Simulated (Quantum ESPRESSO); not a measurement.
RbCl:

```
Rb Cl
1.0
     4.12368    0.00000    0.00000
     0.00000    4.12368    0.00000
     0.00000    0.00000    4.12368
Rb Cl
1 1
Direct
  0.00000 0.00000 0.00000
  0.50000 0.50000 0.50000
```

Measurements of this composition are mostly on another form, of space group No. 225.

The cell isn't the ideal one: volume scaled by 1.15.

* Program: Quantum ESPRESSO 7.5
* Task: relaxation of cell and atoms
* Functional: PBE
* Potentials or basis: GBRV 1.5 PBE
* Cutoff: 612 eV
* Density cutoff: 4898 eV
* k mesh: 7 × 7 × 7
* Occupations: fermi-dirac, width 0.1 eV
* Spin: no spin polarisation

At the start: pressure -1.2 GPa; volume 35.06 Å³/atom.

Q: How do energy, volume and symmetry change on relaxing?

A: Over 4 steps the energy falls by 12.5 meV/atom and the volume is 32.05 Å³/atom (-8.6 %); space group Pm-3m (No. 221, to 0.05 Å).

Step by step:
```csv
step,energy change (eV),largest force (eV/Å),pressure (GPa),volume (Å³)
1,0.0000,0.0000,-1.21,70.12
2,-0.0029,0.0000,-1.15,69.73
3,-0.0244,0.0000,0.22,63.18
4,-0.0250,0.0000,-0.03,64.11
```

Final structure:
```xyz
2
Lattice="4.0023 0.0000 0.0000 0.0000 4.0023 0.0000 0.0000 0.0000 4.0023" Properties=species:S:1:pos:R:3 pbc="T T T"
Rb    0.0000    0.0000    0.0000
Cl    2.0011    2.0011    2.0011
```

Cost: the PBE cell relaxation behind this (2 atoms in its input) took 78 s on one thread of Arm Neoverse V1. The host was shared with other jobs.
